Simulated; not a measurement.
Input and command of a plane-wave DFT calculation:

```yaml
crystal:
  lattice:
    - [2.3599861074, 1.3625386144, 8.2830358201]
    - [-2.3599861074, 1.3625386144, 8.2830358201]
    - [0.0, -2.7250772288, 8.2830358201]
  atoms:
    - { symbol: Tl, position: [0.0, 0.0, 0.0] }
    - { symbol: Bi, position: [0.5, 0.5, 0.5] }
    - { symbol: Te, position: [0.761535477, 0.761535477, 0.761535477] }
    - { symbol: Te, position: [0.238464523, 0.238464523, 0.238464523] }
basis:
  ecutwfc: 420
kpoints:
  mp_grid: { grid: [9, 9, 9] }
hamiltonian:
  xc: pbe
scf:
  occupations: { method: gaussian, width: 0.02 }
output:
  forces: true
  stress: true
  eigenvalues: true
relax:
  adjacent_minimum: "off"
  f_tol: 0.01
  max_steps: 30
  cell: { stress_tol: 0.1, fix: [volume] }
```

```bash
dft run input.yaml --threads 1 --pin off --max-ram 2560MiB --backend cpu --events-out ev --progress --plain --runs-dir out
```

Processor: Intel(R) Xeon(R) Platinum 8259CL CPU @ 2.50GHz (Skylake/Cascade Lake), 1 thread, on a host shared with other jobs.

Estimate time, memory and problem size.

About 2.3 min on 1 thread of Intel(R) Xeon(R) Platinum 8259CL CPU @ 2.50GHz (Skylake/Cascade Lake), with other jobs on the host, peak memory 0.73 GiB. It solves 36 bands at 85 k points (the mesh reduced by the symmetry that the task leaves, which can be less than the crystal's) with about 3123 plane waves, in 22 SCF iterations over 4 ionic steps.
